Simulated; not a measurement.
# Ga2O3: H on a O site, part 3 of 4

Aim: put H on a O site into a supercell of Ga2O3, relax it, and see where its spin, its levels and any extra charge sit.

DFT PBE, scalar-relativistic, plane waves, PAW. Earlier steps stand in the parts before.

## (4) The neutral defect

Input file input.yaml:

```yaml
crystal:
  lattice:
    - [0.0, -6.0742, -1.0e-06]
    - [4.721011, 1.51855, 5.630009]
    - [-7.492989, 1.51855, 5.630009]
  atoms:
    - { symbol: Ga, position: [0.1998070681, 0.4919071618, 0.3068878915] }
    - { symbol: Ga, position: [0.4501230761, 0.9900639164, 0.8064768823] }
    - { symbol: Ga, position: [0.7013091488, 0.4935726699, 0.3138124784] }
    - { symbol: Ga, position: [0.950167499, 0.9923086678, 0.8055107714], spin: 0.2 }
    - { symbol: Ga, position: [0.0510013332, 0.0065329363, 0.1960902093] }
    - { symbol: Ga, position: [0.3010286643, 0.5131432576, 0.6916472849] }
    - { symbol: Ga, position: [0.5492418732, 0.0079726181, 0.1935002114] }
    - { symbol: Ga, position: [0.8004169404, 0.5128810149, 0.6926710729] }
    - { symbol: Ga, position: [0.0795918694, 0.8190860552, 0.4976096913] }
    - { symbol: Ga, position: [0.3428998547, 0.3223499398, 1.0071958246], spin: 0.2 }
    - { symbol: Ga, position: [0.5786104264, 0.8196684774, 0.4967934835] }
    - { symbol: Ga, position: [0.8211566728, 0.323105459, 1.0096121766], spin: 0.2 }
    - { symbol: Ga, position: [0.1704908803, 0.6836765185, 8.05941e-05] }
    - { symbol: Ga, position: [0.4223232576, 0.1858049479, 0.5049640459] }
    - { symbol: Ga, position: [0.6724910256, 0.6881012466, 0.0035819797] }
    - { symbol: Ga, position: [0.9221082612, 0.1852866098, 0.5028246293] }
    - { symbol: H, position: [0.0220343157, 0.2019650002, 0.8761203374], spin: 0.2 }
    - { symbol: O, position: [0.5297574075, 0.2242272154, 0.8892703305] }
    - { symbol: O, position: [0.2777177161, 0.7271760696, 0.3837301075] }
    - { symbol: O, position: [0.7785931793, 0.7303602178, 0.3835789725] }
    - { symbol: O, position: [0.2215806512, 0.2755782001, 0.6191575817] }
    - { symbol: O, position: [0.7252112601, 0.2762547617, 0.6179348965] }
    - { symbol: O, position: [0.4692556633, 0.7728282735, 0.1148116568] }
    - { symbol: O, position: [0.9734279475, 0.7723695154, 0.1151923436] }
    - { symbol: O, position: [0.1361149981, 0.4409844658, 0.1048313388] }
    - { symbol: O, position: [0.3911839622, 0.9543710457, 0.6080461978] }
    - { symbol: O, position: [0.6406894127, 0.4553077141, 0.1132103614] }
    - { symbol: O, position: [0.8894993072, 0.9536893384, 0.6072923313] }
    - { symbol: O, position: [0.1116234564, 0.0513893685, 0.392671413] }
    - { symbol: O, position: [0.3544177683, 0.5409833042, 0.8922174709] }
    - { symbol: O, position: [0.6101686064, 0.0518880938, 0.3907417788] }
    - { symbol: O, position: [0.861893301, 0.5404768941, 0.8928952339] }
    - { symbol: O, position: [0.062644441, 0.62533106, 0.628989111] }
    - { symbol: O, position: [0.5633113514, 0.6251906256, 0.6287720234] }
    - { symbol: O, position: [0.3086226269, 0.119202343, 0.1254211508] }
    - { symbol: O, position: [0.8122517881, 0.1171330662, 0.1249806406] }
    - { symbol: O, position: [0.1865344461, 0.8769457004, 0.8685631813] }
    - { symbol: O, position: [0.6875616088, 0.875609319, 0.8683416819] }
    - { symbol: O, position: [0.4358650377, 0.3770567013, 0.3711895161] }
    - { symbol: O, position: [0.9372236369, 0.3766982572, 0.3694224966] }
magnetization:
  spin_polarized: true
basis:
  ecutwfc: 420
  fft_grid_basis: typed
kpoints:
  mp_grid: { grid: [2, 2, 1] }
hamiltonian:
  xc: pbe
  pseudopotentials: { kind: paw }
scf:
  occupations: { method: gaussian, width: 0.05 }
output:
  forces: true
  stress: false
  eigenvalues: true
  bader: true
  write_density: true
  volumetric_format: npy
  populations: true
```

Command:

```
> dft run input.yaml --threads 4 --pin off --max-ram 10240MiB --backend cpu --events-out ev --progress --plain --runs-dir out
```

Output:

```text
Warning: RAYON_NUM_THREADS=4 ignored (pool sized by the plan → 4); use --threads N
Engine: dft, x86_64-unknown-linux-gnu
Pseudopotentials: kind: paw
Pseudopotential: Ga, paw, valence charge 13, recommended cutoff 420 eV (normal), Ga.paw
Pseudopotential: H, paw, valence charge 1, recommended cutoff 420 eV (normal), H.paw
Pseudopotential: O, paw, valence charge 6, recommended cutoff 420 eV (normal), O.paw
Functional definition: PBE
  parameter kappa = 0.804
  parameter beta = 0.06672455060314922
  exchange = pbe_x(kappa = kappa, mu = beta*pi^2/3)
  correlation = pbe_c(beta = beta)
Crystal: 40 atoms, lattice volume = 417.692 Å³
Basis set: ecut = 420 eV, 8183 PW (Γ), exchange–correlation on 90×108×128 points (8 copies of the dense FFT grid, shifted against one another)
Bands: 214, of which v1, the nominal top of the filled ones, is band 174 counted from 1 (173 counted from 0)
Symmetry: 1 space group operations
Space group: P1 (ITA 1), of the structure as read, at distance tolerance 7.5e-5 Å
Magnetic group: BNS 1.1 (UNI 1), of the structure as read, at distance tolerance 7.5e-5 Å
k-points: 4
Non-local potential: Ga, projectors of the file, l = 0: 2, l = 1: 2, l = 2: 3, l = 3: 1
Non-local potential: H, projectors of the file, l = 0: 2, l = 1: 1
Non-local potential: O, projectors of the file, l = 0: 2, l = 1: 2, l = 2: 1
PAW form: soft (Blöchl's): semilocal exchange-correlation on the pseudo side does not see the compensation charge
PAW one-centre angular grid: Ga, 590 points (default); XC on 64 Gauss nodes
PAW one-centre angular grid: H, 110 points (default); XC on 64 Gauss nodes
PAW one-centre angular grid: O, 110 points (default); XC on 64 Gauss nodes
Initial density: superposition of atomic densities (chi_scale 0.1, normalization cell, long waves kept (reshape's long-wave potential 0.34 eV rms))
Starting moments: Σ|m| = 0.8 μB on 4 of 40 sites
Initial wavefunctions: pseudopotential atomic-orbital guess
Functional: x = pbe(κ = 0.804, μ = 0.2195149727645171), c = pbe(β = 0.06672455060314922)
SCF iter   1: F=—  HF=-73615.248110 eV  |F-HF|=—  |Δ(HF+E_count)|=         —  Δρ=5.79e-2 (↑5.20e-2 ↓5.79e-2)  dr2=2.58e1  dr2_m=2.69e-1  M=0.000 μB ∫|m|=0.089 μB  β_m=0.30  ethr=3.10e-3  ⟨swp⟩=5.2  Hψ=5820  notcnv=0  defer=69
preconditioner: auto → Resta (q_TF=auto, 2.645 Å⁻¹)  ε∞=4.3  [insulator: Δε(μ)=0.219 eV  Ē_g=18.763 eV  σ=0.050 eV  W_gap=1.00  n_scr=126 (ndim 8)  ℏωp=33.8 eV  f_vac=0.000  D(μ)=0.05/eV (n_scr^D=0)  ε∞_Penn≈4.3]
spin=Collinear: Resta preconditioning applied to the charge; magnetization (m = ρ↑ − ρ↓) channel mixes plain (no charge-response kernel on spin).
SCF iter   2: F=—  HF=-73609.803061 eV  |F-HF|=—  |Δ(HF+E_count)|=    5.45e0  Δρ=3.77e-2 (↑3.36e-2 ↓3.77e-2)  dr2=1.08e1  dr2_m=1.33e-1  M=0.000 μB ∫|m|=0.065 μB  β_m=0.30  ethr=3.10e-3  ⟨swp⟩=3.0  Hψ=3369  notcnv=0  defer=280
SCF iter   3: F=—  HF=-73606.313716 eV  |F-HF|=—  |Δ(HF+E_count)|=    3.49e0  Δρ=1.14e-2 (↑1.00e-2 ↓1.14e-2)  dr2=8.71e-1  dr2_m=6.62e-2  M=0.000 μB ∫|m|=0.048 μB  β_m=0.30  ethr=3.10e-3  ⟨swp⟩=2.5  Hψ=2656  notcnv=0  defer=280
SCF iter   4: F=—  HF=-73606.011884 eV  |F-HF|=—  |Δ(HF+E_count)|=   3.02e-1  Δρ=4.46e-3 (↑4.46e-3 ↓3.73e-3)  dr2=8.09e-2  dr2_m=3.36e-2  M=0.000 μB ∫|m|=0.035 μB  β_m=0.30  ethr=2.51e-4  ⟨swp⟩=2.2  Hψ=3236  notcnv=0  defer=274
SCF iter   5: F=—  HF=-73606.060276 eV  |F-HF|=—  |Δ(HF+E_count)|=   4.84e-2  Δρ=3.56e-3 (↑3.56e-3 ↓2.69e-3)  dr2=4.53e-2  dr2_m=1.68e-2  M=0.000 μB ∫|m|=0.027 μB  β_m=0.30  ethr=2.33e-5  ⟨swp⟩=2.1  Hψ=2618  notcnv=0  defer=274
SCF iter   6: F=—  HF=-73606.097195 eV  |F-HF|=—  |Δ(HF+E_count)|=   3.69e-2  Δρ=1.76e-3 (↑1.76e-3 ↓1.54e-3)  dr2=7.90e-3  dr2_m=8.39e-3  M=0.000 μB ∫|m|=0.021 μB  β_m=0.30  ethr=1.31e-5  ⟨swp⟩=2.0  Hψ=2692  notcnv=0  defer=274
SCF iter   7: F=—  HF=-73606.100380 eV  |F-HF|=—  |Δ(HF+E_count)|=   3.19e-3  Δρ=1.10e-3 (↑1.10e-3 ↓1.07e-3)  dr2=6.96e-4  dr2_m=4.22e-3  M=0.000 μB ∫|m|=0.016 μB  β_m=0.30  ethr=2.28e-6  ⟨swp⟩=2.0  Hψ=2825  notcnv=0  defer=274
Mixer restart at iter 7: flushing history
spin-set hold released at iteration 7 (site moments contracting): the magnetisation degrees of freedom join the quasi-Newton model from the next iteration; the mixer history was flushed
SCF iter   8: F=—  HF=-73606.101273 eV  |F-HF|=—  |Δ(HF+E_count)|=   8.93e-4  Δρ=7.82e-4 (↑7.82e-4 ↓7.57e-4)  dr2=3.78e-4  dr2_m=2.13e-3  M=0.000 μB ∫|m|=0.012 μB  β_m=0.65  ethr=2.01e-7  ⟨swp⟩=2.0  Hψ=2522  notcnv=0  defer=274
SCF iter   9: F=—  HF=-73606.102660 eV  |F-HF|=—  |Δ(HF+E_count)|=   1.39e-3  Δρ=9.30e-5 (↑8.44e-5 ↓9.30e-5)  dr2=5.79e-5  dr2_m=5.97e-6  M=-0.000 μB ∫|m|=0.002 μB  β_m=0.59  ethr=1.09e-7  ⟨swp⟩=2.1  Hψ=2827  notcnv=0  defer=274
SCF iter  10: F=—  HF=-73606.102169 eV  |F-HF|=—  |Δ(HF+E_count)|=   4.91e-4  Δρ=3.68e-5 (↑3.68e-5 ↓3.10e-5)  dr2=9.14e-6  dr2_m=2.05e-6  M=-0.000 μB ∫|m|=0.001 μB  β_m=0.80  ethr=1.67e-8  ⟨swp⟩=2.0  Hψ=2907  notcnv=0  defer=274
SCF iter  11: F=—  HF=-73606.102181 eV  |F-HF|=—  |Δ(HF+E_count)|=   1.16e-5  Δρ=1.78e-5 (↑1.52e-5 ↓1.78e-5)  dr2=3.14e-6  dr2_m=1.06e-7  M=-0.000 μB ∫|m|=0.000 μB  β_m=0.73  ethr=2.63e-9  ⟨swp⟩=2.0  Hψ=2826  notcnv=0  defer=274
SCF iter  12: F=—  HF=-73606.102181 eV  |F-HF|=—  |Δ(HF+E_count)|=   5.74e-7  Δρ=4.24e-6 (↑4.24e-6 ↓3.86e-6)  dr2=2.97e-7  dr2_m=6.41e-9  M=-0.000 μB ∫|m|=0.000 μB  β_m=0.85  ethr=9.05e-10  ⟨swp⟩=2.0  Hψ=2811  notcnv=0  defer=274
SCF iter  13: F=-73606.102181 eV  HF=-73606.102181 eV  |F-HF|=3.46e-8  |Δ(HF+E_count)|=   2.76e-7  Δρ=1.71e-6 (↑1.65e-6 ↓1.71e-6)  dr2=4.56e-8  dr2_m=2.27e-10  M=-0.000 μB ∫|m|=0.000 μB  ethr=2.88e-11  ⟨swp⟩=11.6  Hψ=8055  notcnv=0
SCF 1 converged in 13 iterations: F = -73606.102181 eV  dr2 = 4.56e-8
WARN: the starting moments were not kept: the SCF closed with an absolute magnetisation of 2.5e-5 μB, where they sum to 0.8 μB in size (4 sites). That is at most 0.1 of that sum. Measured as dr2_m measures the in/out step, that magnetisation stands 4.2e-11 eV from none, at or under the dr2_threshold of 1.0e-7 eV: it is no larger than a step whose dr2_m would equal this threshold. The system may hold no moment; this SCF shows only that its start led to no more than that. To try another start: raise the starting moments (crystal.atoms[].spin, magnetization.per_species, magnetization.initial_magnetization, or on a non-collinear deck that types none of these the spinor_matrix: blocks that start its atoms; where the total moment is fixed, keep their sum and leave initial_magnetization as it is; typed ones take the place of any that the run laid by itself, positive ones on a crystal's lanthanoids without a Hubbard term where scf.initial_density.shell_occupations: [] is typed) or, if the notice of its spin-set hold's release reads "site moments contracting" or "site moments show no strong build", lengthen the hold (scf.mixing.spin_hold: { on: { confirm: 4 } }). Each may lead to a state that holds a moment. A second SCF, from the converged charge density, with the starting moments and any scf.initial_density.shell_occupations laid on it anew, would have followed, and was not run: the deck does not ask for one (magnetization.retry_lost_moments is false, the default). To let it run, set magnetization.retry_lost_moments: true and run the deck again, where that key's refused combinations let it; where memory then withholds it, that run's warning says so.
SCF converged after 13 iterations
Magnetization: -0.0000 μB (173.5000 up, 173.5000 down)
Absolute magnetization: 0.0000 μB (∫|ρ↑−ρ↓|, with the PAW one-centre terms)
Spin contamination: 0.0000 ħ² per cell (⟨S²⟩ above its minimum at these occupations)
Per-site moments (μB) at R_I (Å): [(-1.3367195689110936e-8, 0.7576829716919967), (9.918356335870858e-8, 0.7608785300253712), (3.4570973456963666e-9, 0.7530715023155361), (6.59017824767776e-8, 0.6780755873519132), (8.109724640056469e-9, 0.7601349598526994), (5.589029113284296e-9, 0.7585764427388779), (2.4876857422631014e-9, 0.759816166599742), (-5.985010452029544e-11, 0.7587703396843544), (2.79654383587329e-8, 0.7966847209108232), (-1.1886450645235639e-7, 0.7868499588151566), (2.847450646098756e-8, 0.7999353930279093), (-9.738525841508923e-8, 0.7871297685097172), (7.208424108232521e-8, 0.7959057380115501), (-1.0005801707351763e-8, 0.7971827517629974), (7.135843998342184e-8, 0.7925320323957106), (1.0743909084506217e-8, 0.7965618966620734), (1.9747233509988e-6, 0.6780755873519132), (-5.028046264532144e-7, 0.762809976043561), (2.512236291483016e-8, 0.7576829716919967), (3.541318999879526e-8, 0.7530715023155361), (1.1440461607874012e-7, 0.7585764427388779), (1.1547641869984979e-7, 0.7587703396843544), (7.4304661631761996e-9, 0.759816166599742), (4.203491404184537e-8, 0.7601349598526994), (-9.345111320532638e-8, 0.7881478343031043), (9.711200658860916e-8, 0.769004546139581), (-2.873750408240218e-7, 0.7780281262694314), (-8.041130492665829e-7, 0.7690274147999717), (1.637844742038188e-7, 0.7648896436905942), (-3.619052344667204e-8, 0.7755680006624006), (1.3294379921729144e-7, 0.7670549882028255), (7.83259110155038e-8, 0.7742244433273187), (1.3743966740691897e-7, 0.7601863241699336), (1.3064787620200364e-7, 0.758668614171393), (-1.234931709882873e-7, 0.7646010694674864), (-1.1436492016797289e-7, 0.765410922287997), (-1.2423765743095235e-6, 0.7608785300253712), (-1.1977287854964527e-6, 0.7619851554816194), (1.718198960831267e-7, 0.759429088772655), (1.873702749489363e-7, 0.7590019920703798)]
Free energy (F): -73606.102181 eV
Harris-Foulkes:  -73606.102181 eV  (|F-HF|=3.46e-8)
Internal energy: -73606.102181 eV  (E = F + TS)
E sigma→0 (E₀):  -73606.102181 eV
Entropy (-TS):   -0.000000 eV (-0.000 meV/atom)
Fermi energy:    11.723223 eV
--- Per-component energies (eV) ---
  E_band       = -400.366345
  E_kinetic    = 5928.503231
  E_local      = -36420.969100  (includes V_loc(G=0)·N_el)
  E_nonlocal   = 8029.182950
  E_hartree    = 16393.508329
  E_xc         = -2792.347343
  E_vxc        = -3087.242861  (∫ρ·V_xc dr)
  E_paw        = -35599.201235  (= ΣΔE_a)
  E_vpaw       = -7636.906831  (= ΣTr[D̂ρ^β])
  E_aug_tail   = 0.053897  (compensation charges beyond the density's cutoff)
  E_ewald      = -29144.832911
  E_smearing   = -0.000000  (= −TS)
  E_closure    = -0.000000  (closes the sum)
  Σ components = -73606.102181   (vs F -73606.102181, Δ=0.00e0)
--- Forces (eV/Å), atoms counted from 1 ---
  atom   1  Ga     0.00617522     0.00418190     0.02078024
  atom   2  Ga    -0.00292635     0.00599566    -0.00906535
  atom   3  Ga     0.00313314    -0.00239914     0.00818528
  atom   4  Ga     0.00516108    -0.00558319    -0.00747621
  atom   5  Ga     0.00321198    -0.00202648    -0.01526481
  atom   6  Ga     0.00516252    -0.00633239     0.00110601
  atom   7  Ga    -0.00787168     0.00695738    -0.00342625
  atom   8  Ga     0.00720079     0.00428347     0.00920171
  atom   9  Ga    -0.01626478     0.00259724    -0.01075830
  atom  10  Ga     0.00696523     0.00171744     0.00632079
  atom  11  Ga    -0.02007078    -0.00115508    -0.01164646
  atom  12  Ga     0.02108357     0.00010767     0.00521616
  atom  13  Ga     0.01785423     0.00438576    -0.01035677
  atom  14  Ga    -0.00346897     0.00159440     0.01703965
  atom  15  Ga     0.01724275    -0.00381596    -0.00758569
  atom  16  Ga    -0.00885474     0.00099728     0.00379938
  atom  17  H     -0.01263665     0.00789756     0.03283714
  atom  18  O     -0.01360806     0.00324420    -0.00797593
  atom  19  O      0.00526058     0.00266020    -0.00054092
  atom  20  O      0.00175493    -0.00292304    -0.01128940
  atom  21  O     -0.00465158     0.00226878    -0.00484122
  atom  22  O      0.00218757    -0.00293448     0.00043147
  atom  23  O      0.00282438    -0.00069331     0.01057929
  atom  24  O      0.00560277    -0.00094170     0.00572872
  atom  25  O     -0.02434424     0.00219200    -0.00861893
  atom  26  O     -0.00076690     0.00460784    -0.00391321
  atom  27  O     -0.02009256    -0.00698103     0.00828791
  atom  28  O      0.01015210    -0.00697789    -0.00740377
  atom  29  O      0.01396453    -0.00550982     0.00585028
  atom  30  O     -0.01770742     0.00973097    -0.00508030
  atom  31  O      0.00673519     0.00223296     0.00599743
  atom  32  O     -0.01539623    -0.01167155    -0.00421651
  atom  33  O      0.01191856    -0.00359875     0.00044481
  atom  34  O      0.00943711     0.00462033     0.00576668
  atom  35  O     -0.00121895     0.01074849     0.00473981
  atom  36  O      0.00435079    -0.01621079     0.00608789
  atom  37  O      0.00369370     0.00684738    -0.00694714
  atom  38  O     -0.00145704    -0.01039358     0.00140703
  atom  39  O     -0.00373027     0.00399869    -0.00985610
  atom  40  O      0.00402323    -0.00372029    -0.01357701
  max |Σ_I F_I| component: 3.26e-5 eV/Å
--- Band table (eV; the first three rows and the last of 8) ---
[... 4 lines left out ...]
--- Löwdin populations: 40 sites ---
  site symbol       q [e]    m [muB]
     0     Ga     11.9825    -0.0000
     1     Ga     11.9719     0.0000
     2     Ga     11.9745     0.0000
     3     Ga     12.1355    -0.0000
     4     Ga     11.9699     0.0000
     5     Ga     11.9831     0.0000
     6     Ga     11.9681     0.0000
     7     Ga     11.9834     0.0000
     8     Ga     11.9933     0.0000
     9     Ga     12.0357    -0.0000
    10     Ga     11.9930     0.0000
    11     Ga     12.0284    -0.0000
    12     Ga     11.9929     0.0000
    13     Ga     11.9915     0.0000
    14     Ga     11.9963     0.0000
    15     Ga     11.9971     0.0000
    16      H      1.1246     0.0000
    17      O      6.6495    -0.0000
    18      O      6.6538     0.0000
    19      O      6.6539     0.0000
    20      O      6.6636     0.0000
    21      O      6.6629     0.0000
    22      O      6.6531     0.0000
    23      O      6.6530     0.0000
    24      O      6.6219    -0.0000
    25      O      6.6318     0.0000
    26      O      6.6307    -0.0000
    27      O      6.6287    -0.0000
    28      O      6.6325     0.0000
    29      O      6.6298     0.0000
    30      O      6.6328     0.0000
    31      O      6.6298     0.0000
    32      O      6.6504     0.0000
    33      O      6.6492     0.0000
    34      O      6.6497    -0.0000
    35      O      6.6490    -0.0000
    36      O      6.6487    -0.0000
    37      O      6.6465    -0.0000
    38      O      6.6495     0.0000
    39      O      6.6505     0.0000
  spilling = 0.003047 (of n_electrons = 347.000000)
--- Bader charges: 40 sites ---
  site symbol  charge [e]  shift [e]    m [muB]
     0     Ga      1.8164     0.0138     0.0000
     1     Ga      1.8417     0.0142     0.0000
     2     Ga      1.8340     0.0146     0.0000
     3     Ga      1.6318     0.0121     0.0000
     4     Ga      1.8426     0.0143     0.0000
     5     Ga      1.8240     0.0143     0.0000
     6     Ga      1.8402     0.0139     0.0000
     7     Ga      1.8244     0.0142     0.0000
     8     Ga      1.9077     0.0111     0.0000
     9     Ga      1.8239     0.0104     0.0000
    10     Ga      1.9089     0.0110     0.0000
    11     Ga      1.8306     0.0106     0.0000
    12     Ga      1.9005     0.0108     0.0000
    13     Ga      1.9149     0.0112     0.0000
    14     Ga      1.8840     0.0106     0.0000
    15     Ga      1.9138     0.0112     0.0000
    16      H     -0.4505     0.0017     0.0000
    17      O     -1.2472     0.0082     0.0000
    18      O     -1.2582     0.0084     0.0000
    19      O     -1.2592     0.0086     0.0000
    20      O     -1.2680     0.0083     0.0000
    21      O     -1.2687     0.0083     0.0000
    22      O     -1.2590     0.0086     0.0000
    23      O     -1.2582     0.0086     0.0000
    24      O     -1.2576     0.0073     0.0000
    25      O     -1.2675     0.0076     0.0000
    26      O     -1.2814     0.0086     0.0000
    27      O     -1.2628     0.0075     0.0000
    28      O     -1.2667     0.0077     0.0000
    29      O     -1.2627     0.0072     0.0000
    30      O     -1.2667     0.0075     0.0000
    31      O     -1.2626     0.0071     0.0000
    32      O     -1.2694     0.0098     0.0000
    33      O     -1.2682     0.0098     0.0000
    34      O     -1.2675     0.0094     0.0000
    35      O     -1.2676     0.0094     0.0000
    36      O     -1.2659     0.0096     0.0000
    37      O     -1.2628     0.0096     0.0000
    38      O     -1.2698     0.0097     0.0000
    39      O     -1.2712     0.0098     0.0000
  estimated error of the sums over rays = 5.3e-4 e
```

Wall time 3.2 min (4 threads of Intel Xeon Platinum 8259CL at 2.50GHz (Skylake/Cascade Lake), shared host); peak memory 2 GiB.

Density of the defect cell less that of the perfect one in a lattice plane of the grid's cell (edges 6.07 and 7.50 Å, at 0.876 of the third edge), which holds H and O.

Ten even steps from ' ' (-5.04 e/Å³) to '@' (0.43 e/Å³):
```
@@@@@@@@@@@@@@@@@@@@@@@@@@@@@@@@@@@@@@%%
@@@@@@@@@@@@@@@@@@@@@@@@@@@@@@@@@@@@@@@@
@@@@@@@@@@@@@@@@@@@@@@@@@@@@@@@@@@@@@@@@
@@@@@@@@@@@@@@@@@@@@@@@@@@@@@@@@@@@@@@@@
@@@@@@@@@@@@@@@@@@@@@@@@@@@@@@@@@@@@@@@@
@@@@@@@@@@@@@@@@@@@@@@@@@@@@@@@@@@@@@@@@
@@@@@@@@@@@@@@@@%%@@@@@@@@@@@@@@@@%%@@@@
@@@@@@@@@@@@@@%%%%%%@@@@@@@@@@@@%%%%%%@@
@@@@@@@@@@@@@@@@%%%%@@@@@@@@@@%%%%%%@@@@
@@@@@@@@@@@@@@@@@@@@@@@@@@@@@@@@@@@@@@@@
@@@@@@@@@@@@@@@@@@@@@@@@@@@@@@@@@@@@@@@@
@@@@@@@@@@@@@@@@@@@@@@@@@@@@@@@@@@@@@@@@
%%%%%%%%@@@@@@@@@@@@@@@@@@@@@@@@@@@@@@@@
****##%%%%@@@@@@@@@@@@@@@@@@@@@@@@@@%%%%
    ==##%%@@@@@@@@@@@@@@@@@@@@@@@@%%%%++
  ..++%%%%@@@@@@@@%%%%%%@@@@@@@@@@%%##==
++**%%%%@@@@@@@@@@%%%%%%@@@@@@@@@@%%%%##
%%%%@@@@@@@@@@@@@@@@@@@@@@@@@@@@@@@@@@%%
@@@@@@@@@@@@@@@@@@@@@@@@@@@@@@@@@@@@@@@@
@@@@@@@@@@@@@@@@@@@@@@@@@@@@@@@@@@@@@@@@
```
Columns run along the first of these edges and rows up along the second, over one cell in 20 and 20 even steps from the bottom left corner. Atoms in the plane (fractional): H at (0.02, 0.20), O at (0.53, 0.22), O at (0.19, 0.88), O at (0.69, 0.88).

(Continued in part 4 of 4.)
